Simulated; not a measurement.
Geometry optimisation: input, command and trajectory.

```yaml
crystal:
  lattice:
    - [6.511011052, 0.0, 0.0]
    - [0.0, 6.511011052, 0.0]
    - [0.0, 0.0, 6.511011052]
  atoms:
    - { symbol: Hf, position: [0.0, 0.0, 0.0] }
    - { symbol: Ti, position: [0.5, 0.0, 0.0] }
    - { symbol: Ti, position: [0.0, 0.5, 0.0] }
    - { symbol: Ti, position: [0.0, 0.0, 0.5] }
    - { symbol: Ti, position: [0.5, 0.5, 0.0] }
    - { symbol: Ti, position: [0.5, 0.0, 0.5] }
    - { symbol: Ti, position: [0.75, 0.25, 0.25] }
    - { symbol: Ti, position: [0.0, 0.5, 0.5] }
    - { symbol: Ti, position: [0.25, 0.75, 0.25] }
    - { symbol: Ti, position: [0.25, 0.25, 0.75] }
    - { symbol: Ti, position: [0.5, 0.5, 0.5] }
    - { symbol: Ti, position: [0.75, 0.75, 0.25] }
    - { symbol: Ti, position: [0.75, 0.25, 0.75] }
    - { symbol: Ti, position: [0.25, 0.75, 0.75] }
    - { symbol: Ti, position: [0.75, 0.75, 0.75] }
basis:
  ecutwfc: 420
  xc_grid: 2
kpoints:
  mp_grid: { grid: [4, 4, 4], shift: [0.5, 0.5, 0.5] }
hamiltonian:
  xc: pbe
scf:
  occupations: { method: gaussian, width: 0.1 }
output:
  forces: true
  stress: false
  eigenvalues: true
relax:
  adjacent_minimum: "off"
  f_tol: 0.02
  max_steps: 60
```

```bash
dft run input.yaml --threads 4 --pin off --max-ram 10240MiB --backend cpu --events-out ev --progress --plain --runs-dir out
```

Method: DFT PBE, scalar-relativistic, plane waves, PAW.

The cell holds a point defect: Hf on a Ti site beside a Ti vacancy, neutral.

Of 13 frames 10 are shown, positions in Å and forces in eV/Å; the SCF threshold varies from step to step. The mark taken_back stands on steps that the optimiser undid.

```xyz
15
Lattice="6.5110 0.0000 0.0000 0.0000 6.5110 0.0000 0.0000 0.0000 6.5110" Properties=species:S:1:pos:R:3:forces:R:3 pbc="T T T" step=1 free_energy_over_end_meV_per_atom=67.24
Hf    0.0000    0.0000    0.0000    0.4917    0.4917    0.4917
Ti    3.2555    0.0000    0.0000   -0.1460    0.1862    0.1862
Ti    0.0000    3.2555    0.0000    0.1862   -0.1460    0.1862
Ti    0.0000    0.0000    3.2555    0.1862    0.1862   -0.1460
Ti    3.2555    3.2555    0.0000   -0.2161   -0.2161    0.2020
Ti    3.2555    0.0000    3.2555   -0.2161    0.2020   -0.2161
Ti    4.8833    1.6278    1.6278   -0.2366    0.2239    0.2239
Ti    0.0000    3.2555    3.2555    0.2020   -0.2161   -0.2161
Ti    1.6278    4.8833    1.6278    0.2239   -0.2366    0.2239
Ti    1.6278    1.6278    4.8833    0.2239    0.2239   -0.2366
Ti    3.2555    3.2555    3.2555   -0.1871   -0.1871   -0.1871
Ti    4.8833    4.8833    1.6278   -0.2315   -0.2315    0.2213
Ti    4.8833    1.6278    4.8833   -0.2315    0.2213   -0.2315
Ti    1.6278    4.8833    4.8833    0.2213   -0.2315   -0.2315
Ti    4.8833    4.8833    4.8833   -0.2700   -0.2700   -0.2700
15
Lattice="6.5110 0.0000 0.0000 0.0000 6.5110 0.0000 0.0000 0.0000 6.5110" Properties=species:S:1:pos:R:3:forces:R:3 pbc="T T T" step=2 free_energy_over_end_meV_per_atom=38.96
Hf    0.1128    0.1128    0.1128    0.2171    0.2171    0.2171
Ti    3.2219    0.0407    0.0407   -0.1690    0.0869    0.0869
Ti    0.0407    3.2219    0.0407    0.0869   -0.1690    0.0869
Ti    0.0407    0.0407    3.2219    0.0869    0.0869   -0.1690
Ti    3.1976    3.1976    0.0522   -0.2711   -0.2711    0.1252
Ti    3.1976    0.0522    3.1976   -0.2711    0.1252   -0.2711
Ti    4.8341    1.6746    1.6746    0.1964    0.0732    0.0732
Ti    0.0522    3.1976    3.1976    0.1252   -0.2711   -0.2711
Ti    1.6746    4.8341    1.6746    0.0732    0.1964    0.0732
Ti    1.6746    1.6746    4.8341    0.0732    0.0732    0.1964
Ti    3.1986    3.1986    3.1986   -0.2395   -0.2395   -0.2395
Ti    4.8422    4.8422    1.6690    0.0238    0.0238   -0.0243
Ti    4.8422    1.6690    4.8422    0.0238   -0.0243    0.0238
Ti    1.6690    4.8422    4.8422   -0.0243    0.0238    0.0238
Ti    4.8395    4.8395    4.8395    0.0685    0.0685    0.0685
15
Lattice="6.5110 0.0000 0.0000 0.0000 6.5110 0.0000 0.0000 0.0000 6.5110" Properties=species:S:1:pos:R:3:forces:R:3 pbc="T T T" step=4 free_energy_over_end_meV_per_atom=12.71
Hf    0.2614    0.2614    0.2614   -0.0494   -0.0494   -0.0494
Ti    3.2203    0.0942    0.0942    0.2123   -0.1879   -0.1879
Ti    0.0942    3.2203    0.0942   -0.1879    0.2123   -0.1879
Ti    0.0942    0.0942    3.2203   -0.1879   -0.1879    0.2123
Ti    2.9882    2.9882    0.2644    0.0379    0.0379   -0.0954
Ti    2.9882    0.2644    2.9882    0.0379   -0.0954    0.0379
Ti    4.8900    1.7068    1.7068   -0.0799   -0.0668   -0.0668
Ti    0.2644    2.9882    2.9882   -0.0954    0.0379    0.0379
Ti    1.7068    4.8900    1.7068   -0.0668   -0.0799   -0.0668
Ti    1.7068    1.7068    4.8900   -0.0668   -0.0668   -0.0799
Ti    3.0480    3.0480    3.0480    0.3899    0.3899    0.3899
Ti    4.8515    4.8515    1.6662   -0.0189   -0.0189    0.0148
Ti    4.8515    1.6662    4.8515   -0.0189    0.0148   -0.0189
Ti    1.6662    4.8515    4.8515    0.0148   -0.0189   -0.0189
Ti    4.8067    4.8067    4.8067    0.0794    0.0794    0.0794
15
Lattice="6.5110 0.0000 0.0000 0.0000 6.5110 0.0000 0.0000 0.0000 6.5110" Properties=species:S:1:pos:R:3:forces:R:3 pbc="T T T" step=5 free_energy_over_end_meV_per_atom=5.03
Hf    0.2765    0.2765    0.2765    0.0470    0.0470    0.0470
Ti    3.2568    0.0378    0.0378    0.0048   -0.0121   -0.0121
Ti    0.0378    3.2568    0.0378   -0.0121    0.0048   -0.0121
Ti    0.0378    0.0378    3.2568   -0.0121   -0.0121    0.0048
Ti    2.9262    2.9262    0.3263    0.0708    0.0708   -0.1120
Ti    2.9262    0.3263    2.9262    0.0708   -0.1120    0.0708
Ti    4.8682    1.6958    1.6958    0.0245   -0.0603   -0.0603
Ti    0.3263    2.9262    2.9262   -0.1120    0.0708    0.0708
Ti    1.6958    4.8682    1.6958   -0.0603    0.0245   -0.0603
Ti    1.6958    1.6958    4.8682   -0.0603   -0.0603    0.0245
Ti    3.1635    3.1635    3.1635    0.2052    0.2052    0.2052
Ti    4.8636    4.8636    1.6131   -0.1371   -0.1371    0.1207
Ti    4.8636    1.6131    4.8636   -0.1371    0.1207   -0.1371
Ti    1.6131    4.8636    4.8636    0.1207   -0.1371   -0.1371
Ti    4.8871    4.8871    4.8871   -0.0129   -0.0129   -0.0129
15
Lattice="6.5110 0.0000 0.0000 0.0000 6.5110 0.0000 0.0000 0.0000 6.5110" Properties=species:S:1:pos:R:3:forces:R:3 pbc="T T T" step=6 free_energy_over_end_meV_per_atom=4.84
Hf    0.2486    0.2486    0.2486    0.1287    0.1287    0.1287
Ti    3.2487    0.0366    0.0366   -0.0349    0.0202    0.0202
Ti    0.0366    3.2487    0.0366    0.0202   -0.0349    0.0202
Ti    0.0366    0.0366    3.2487    0.0202    0.0202   -0.0349
Ti    2.9749    2.9749    0.2732   -0.1350   -0.1350    0.0711
Ti    2.9749    0.2732    2.9749   -0.1350    0.0711   -0.1350
Ti    4.8672    1.6814    1.6814   -0.0051    0.0549    0.0549
Ti    0.2732    2.9749    2.9749    0.0711   -0.1350   -0.1350
Ti    1.6814    4.8672    1.6814    0.0549   -0.0051    0.0549
Ti    1.6814    1.6814    4.8672    0.0549    0.0549   -0.0051
Ti    3.2006    3.2006    3.2006   -0.0472   -0.0472   -0.0472
Ti    4.8363    4.8363    1.6291    0.0232    0.0232    0.0188
Ti    4.8363    1.6291    4.8363    0.0232    0.0188    0.0232
Ti    1.6291    4.8363    4.8363    0.0188    0.0232    0.0232
Ti    4.9122    4.9122    4.9122   -0.0583   -0.0583   -0.0583
15
Lattice="6.5110 0.0000 0.0000 0.0000 6.5110 0.0000 0.0000 0.0000 6.5110" Properties=species:S:1:pos:R:3:forces:R:3 pbc="T T T" step=8 free_energy_over_end_meV_per_atom=1.43
Hf    0.2879    0.2879    0.2879    0.0206    0.0206    0.0206
Ti    3.2956    0.0250    0.0250    0.0006   -0.0152   -0.0152
Ti    0.0250    3.2956    0.0250   -0.0152    0.0006   -0.0152
Ti    0.0250    0.0250    3.2956   -0.0152   -0.0152    0.0006
Ti    2.9339    2.9339    0.3085    0.0052    0.0052    0.0077
Ti    2.9339    0.3085    2.9339    0.0052    0.0077    0.0052
Ti    4.8720    1.6809    1.6809   -0.0102   -0.0488   -0.0488
Ti    0.3085    2.9339    2.9339    0.0077    0.0052    0.0052
Ti    1.6809    4.8720    1.6809   -0.0488   -0.0102   -0.0488
Ti    1.6809    1.6809    4.8720   -0.0488   -0.0488   -0.0102
Ti    3.1694    3.1694    3.1694    0.0539    0.0539    0.0539
Ti    4.8476    4.8476    1.7078    0.0208    0.0208    0.0563
Ti    4.8476    1.7078    4.8476    0.0208    0.0563    0.0208
Ti    1.7078    4.8476    4.8476    0.0563    0.0208    0.0208
Ti    4.8224    4.8224    4.8224   -0.0528   -0.0528   -0.0528
15
Lattice="6.5110 0.0000 0.0000 0.0000 6.5110 0.0000 0.0000 0.0000 6.5110" Properties=species:S:1:pos:R:3:forces:R:3 pbc="T T T" step=9 free_energy_over_end_meV_per_atom=3.90 taken_back
Hf    0.3062    0.3062    0.3062    0.0554    0.0554    0.0554
Ti    3.3644    0.0055    0.0055    0.0525   -0.0906   -0.0906
Ti    0.0055    3.3644    0.0055   -0.0906    0.0525   -0.0906
Ti    0.0055    0.0055    3.3644   -0.0906   -0.0906    0.0525
Ti    2.9165    2.9165    0.3224    0.0730    0.0730    0.0056
Ti    2.9165    0.3224    2.9165    0.0730    0.0056    0.0730
Ti    4.8764    1.6735    1.6735    0.0172   -0.1070   -0.1070
Ti    0.3224    2.9165    2.9165    0.0056    0.0730    0.0730
Ti    1.6735    4.8764    1.6735   -0.1070    0.0172   -0.1070
Ti    1.6735    1.6735    4.8764   -0.1070   -0.1070    0.0172
Ti    3.1291    3.1291    3.1291    0.0720    0.0720    0.0720
Ti    4.8550    4.8550    1.8312    0.0432    0.0432   -0.2904
Ti    4.8550    1.8312    4.8550    0.0432   -0.2904    0.0432
Ti    1.8312    4.8550    4.8550   -0.2904    0.0432    0.0432
Ti    4.7077    4.7077    4.7077    0.2505    0.2505    0.2505
15
Lattice="6.5110 0.0000 0.0000 0.0000 6.5110 0.0000 0.0000 0.0000 6.5110" Properties=species:S:1:pos:R:3:forces:R:3 pbc="T T T" step=10 free_energy_over_end_meV_per_atom=0.61
Hf    0.3364    0.3364    0.3364   -0.0659   -0.0659   -0.0659
Ti    3.3148    0.0061    0.0061    0.0558    0.0187    0.0187
Ti    0.0061    3.3148    0.0061    0.0187    0.0558    0.0187
Ti    0.0061    0.0061    3.3148    0.0187    0.0187    0.0558
Ti    2.9384    2.9384    0.2959   -0.0156   -0.0156    0.0540
Ti    2.9384    0.2959    2.9384   -0.0156    0.0540   -0.0156
Ti    4.8653    1.6500    1.6500    0.0255    0.0165    0.0165
Ti    0.2959    2.9384    2.9384    0.0540   -0.0156   -0.0156
Ti    1.6500    4.8653    1.6500    0.0165    0.0255    0.0165
Ti    1.6500    1.6500    4.8653    0.0165    0.0165    0.0255
Ti    3.1625    3.1625    3.1625    0.0160    0.0160    0.0160
Ti    4.8701    4.8701    1.7531   -0.0248   -0.0248   -0.0025
Ti    4.8701    1.7531    4.8701   -0.0248   -0.0025   -0.0248
Ti    1.7531    4.8701    4.8701   -0.0025   -0.0248   -0.0248
Ti    4.7809    4.7809    4.7809   -0.0722   -0.0722   -0.0722
15
Lattice="6.5110 0.0000 0.0000 0.0000 6.5110 0.0000 0.0000 0.0000 6.5110" Properties=species:S:1:pos:R:3:forces:R:3 pbc="T T T" step=12 free_energy_over_end_meV_per_atom=0.01
Hf    0.3258    0.3258    0.3258   -0.0029   -0.0029   -0.0029
Ti    3.3477   -0.0008   -0.0008   -0.0078    0.0004    0.0004
Ti   -0.0008    3.3477   -0.0008    0.0004   -0.0078    0.0004
Ti   -0.0008   -0.0008    3.3477    0.0004    0.0004   -0.0078
Ti    2.9328    2.9328    0.3161    0.0025    0.0025   -0.0033
Ti    2.9328    0.3161    2.9328    0.0025   -0.0033    0.0025
Ti    4.8722    1.6563    1.6563    0.0243   -0.0102   -0.0102
Ti    0.3161    2.9328    2.9328   -0.0033    0.0025    0.0025
Ti    1.6563    4.8722    1.6563   -0.0102    0.0243   -0.0102
Ti    1.6563    1.6563    4.8722   -0.0102   -0.0102    0.0243
Ti    3.1579    3.1579    3.1579    0.0032    0.0032    0.0032
Ti    4.8665    4.8665    1.7600   -0.0051   -0.0051    0.0092
Ti    4.8665    1.7600    4.8665   -0.0051    0.0092   -0.0051
Ti    1.7600    4.8665    4.8665    0.0092   -0.0051   -0.0051
Ti    4.7488    4.7488    4.7488    0.0023    0.0023    0.0023
15
Lattice="6.5110 0.0000 0.0000 0.0000 6.5110 0.0000 0.0000 0.0000 6.5110" Properties=species:S:1:pos:R:3:forces:R:3 pbc="T T T" step=13 free_energy_over_end_meV_per_atom=0.00
Hf    0.3229    0.3229    0.3229    0.0011    0.0011    0.0011
Ti    3.3452    0.0005    0.0005   -0.0017   -0.0028   -0.0028
Ti    0.0005    3.3452    0.0005   -0.0028   -0.0017   -0.0028
Ti    0.0005    0.0005    3.3452   -0.0028   -0.0028   -0.0017
Ti    2.9340    2.9340    0.3164   -0.0007   -0.0007    0.0001
Ti    2.9340    0.3164    2.9340   -0.0007    0.0001   -0.0007
Ti    4.8756    1.6539    1.6539   -0.0141    0.0078    0.0078
Ti    0.3164    2.9340    2.9340    0.0001   -0.0007   -0.0007
Ti    1.6539    4.8756    1.6539    0.0078   -0.0141    0.0078
Ti    1.6539    1.6539    4.8756    0.0078    0.0078   -0.0141
Ti    3.1585    3.1585    3.1585   -0.0059   -0.0059   -0.0059
Ti    4.8636    4.8636    1.7637    0.0100    0.0100   -0.0060
Ti    4.8636    1.7637    4.8636    0.0100   -0.0060    0.0100
Ti    1.7637    4.8636    4.8636   -0.0060    0.0100    0.0100
Ti    4.7521    4.7521    4.7521   -0.0022   -0.0022   -0.0022
```

The run took 110 s on 4 threads of Intel(R) Xeon(R) Platinum 8488C (Sapphire Rapids), with other jobs on the host, peak memory 1.1 GiB.

Spin–orbit coupling is left out, which can shift energies with elements as heavy as these.